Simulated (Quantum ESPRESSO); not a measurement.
TiW:

```
CELL_PARAMETERS angstrom
1.59373 -2.25463 0.00000
1.59373 2.25463 0.00000
0.00000 0.00000 4.46812
ATOMIC_POSITIONS crystal
W 0.50000 0.50000 0.50000
Ti 0.00000 0.00000 0.00000
```

The cell comes from a database or a generator and needn't be the stable form of this composition.

- Program: Quantum ESPRESSO 7.5
- Task: single point
- Functional: PBEsol
- Potentials or basis: GBRV 1.5 PBEsol
- Cutoff: 762 eV
- Density cutoff: 6095 eV
- k mesh: 10 × 10 × 6
- Occupations: fermi-dirac, width 0.05 eV
- Spin: no spin polarisation

On this cell: pressure -5.2 GPa; largest force under 0.003 eV/Å; band gap on the k mesh none (metal or under the smearing width).

The same run follows on a disturbed copy (atoms moved at random, drawn with an rms of 0.05 Å):

```
W Ti
1.0
     1.59373   -2.25463    0.00000
     1.59373    2.25463    0.00000
     0.00000    0.00000    4.46812
W Ti
1 1
Direct
  0.51785 0.48897 0.50086
  0.00599 0.01362 0.98539
```

Question: What does the disturbed cell give?

Answer: The energy (extrapolated to zero smearing) moves by +14.4 meV/atom; pressure -4.7 GPa; largest force 0.571 eV/Å; band gap on the k mesh none (metal or under the smearing width).

Forces in eV/Å, atoms in the order of the input:
```
W    0.126  0.250 -0.497
Ti  -0.126 -0.250  0.497
```

Stress tensor (GPa, compression positive):
```
-4.81 -0.08 -0.05
-0.08 -4.28 -0.22
-0.05 -0.22 -4.92
```

Of two timed runs behind this (PBEsol single point; inputs of 2 atoms), the shorter took 28 s of wall time and the longer 53 s, on 2 MPI ranks of Intel Xeon 6975P-C (Granite Rapids). Launch command of the longer: `OMP_NUM_THREADS=1 mpirun -n 2 pw.x -nk 2 -in pw.in > pw.out`. The hosts were shared with other jobs, which can slow a run.
